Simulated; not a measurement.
# Gradients around a point defect in HfO2 with an O vacancy

Defect: an O vacancy, neutral cell, 47 atoms; a supercell of HfO2 (baddeleyite type, P2_1/c) built from an entry of the Crystallography Open Database (COD), with the ions relaxed around the defect (PBE).

```
CELL_PARAMETERS angstrom
-5.97666 5.18570 5.21387
4.25934 -5.18570 5.21387
5.97666 5.18570 -5.21387
ATOMIC_POSITIONS crystal
Hf 0.12476 0.24189 0.15925
Hf 0.62525 0.74290 0.15962
Hf 0.62535 0.24520 0.65986
Hf 0.12610 0.74217 0.66040
Hf 0.41867 0.50632 0.63244
Hf 0.91677 0.00778 0.63355
Hf 0.91692 0.50763 0.13310
Hf 0.41700 0.00737 0.13307
Hf 0.87279 0.75588 0.84022
Hf 0.37605 0.25834 0.84111
Hf 0.37576 0.75847 0.34160
Hf 0.87526 0.25708 0.34049
Hf 0.58288 0.49195 0.36770
Hf 0.08302 0.99276 0.36710
Hf 0.08338 0.49177 0.86662
Hf 0.58242 0.99143 0.86592
O 0.11945 0.96303 0.60257
O 0.11917 0.46397 0.10279
O 0.61947 0.96366 0.10244
O 0.13850 0.28617 0.40552
O 0.63957 0.78686 0.40631
O 0.63942 0.28708 0.90613
O 0.13982 0.78612 0.90641
O 0.38205 0.53645 0.39876
O 0.88068 0.03634 0.39760
O 0.87459 0.53279 0.88906
O 0.38171 0.03844 0.89946
O 0.85696 0.70785 0.59479
O 0.36427 0.21640 0.59277
O 0.36163 0.71377 0.09498
O 0.86068 0.21334 0.09391
O 0.33970 0.20591 0.20892
O 0.83903 0.70571 0.20549
O 0.83967 0.20592 0.70602
O 0.33986 0.70776 0.70532
O 0.50051 0.54469 0.88360
O 0.00119 0.04508 0.88361
O 0.99874 0.54428 0.38271
O 0.50112 0.04564 0.38442
O 0.66033 0.79253 0.79091
O 0.16138 0.29418 0.79360
O 0.16013 0.79399 0.29184
O 0.66172 0.29480 0.29807
O 0.49874 0.45536 0.11651
O 0.99768 0.95577 0.11664
O 0.00232 0.45586 0.61705
O 0.49844 0.95692 0.61633
```

Atoms are numbered from 1 in the order listed; like atoms form one site, named after its first atom.

The vacancy sits at fractional position (0.6191, 0.4644, 0.6034).

The numbers come from a DFT calculation (PBE, plane waves and PAW (field gradients read without the response of the frozen cores, which leaves them typically 4 to 6 % off), scalar-relativistic, 420 eV cutoff, Γ-centred 3×4×3 k-points, Fermi–Dirac smearing 0.01 eV).

C_Q = eQV_zz/h, which is 24.18 MHz for Q = 1 b and V_zz = 10²¹ V/m²; η = (V_xx − V_yy)/V_zz.

Moments used: Q(177Hf) = 3365 mb; Q(17O) = -25.58 mb.

(1) What gradients do the nuclei at and around the defect feel?

## Answers

(1) The run is not spin-polarised.

| site | atoms alike | distance (Å) | V_zz (10²¹ V/m²) | η | C_Q (MHz) |
| --- | --- | --- | --- | --- | --- |
| Hf3 | 1 | 2.12 | 19.97 | 0.74 | 1625 |
| Hf5 | 1 | 2.14 | 16.81 | 0.07 | 1367 |
| Hf9 | 1 | 2.23 | 12.93 | 0.88 | 1052 |
| Hf13 | 1 | 2.23 | 19.26 | 0.06 | 1567 |
| O26 | 1 | 2.50 | 1.62 | 0.91 | -0.999 |
| O40 | 1 | 2.52 | -1.34 | 0.73 | 0.827 |
| O28 | 1 | 2.59 | 1.28 | 0.27 | -0.789 |
| O29 | 1 | 2.60 | 1.23 | 0.67 | -0.763 |
| O24 | 1 | 2.72 | -1.32 | 0.71 | 0.815 |
| O32 | 1 | 2.90 | 1.12 | 0.84 | -0.693 |
| O39 | 1 | 2.94 | -1.44 | 0.51 | 0.894 |
| O43 | 1 | 2.99 | 1.14 | 0.62 | -0.704 |
| Hf2 | 1 | 4.92 | 11.86 | 0.16 | 965 |
| O30 | 1 | 5.37 | -1.11 | 0.89 | 0.685 |

The nearest sites are listed, then the nearest (where missing) and the farthest of each element: 14 of 47 sites, with |V_zz| up to 13.57 on the others.

In the pure host the sites of Hf and O aren't cubic and carry a gradient already, which isn't given here, so their values aren't the defect's effect alone.

The defect repeats with the cell of 47 atoms, so it feels its images. O30 lies about as near to a second image as to the first, so V_zz and η there (zeros too) aren't those beside a lone defect. Without spin–orbit coupling the gradients at and beside Hf can be off by some per cent, at some sites by more. Where η is near 1 the sign of V_zz means little.

The run behind this (47 atoms in its input) took 4.6 min of wall time on 4 threads of AMD EPYC 9R45 (Zen 5), with a peak memory of 6.5 GiB. The command was `dft run input.yaml --threads 4 --pin off --max-ram 8192MiB --backend cpu --events-out ev --progress --plain --runs-dir out`. The machine was shared with other jobs. The program was a development build.
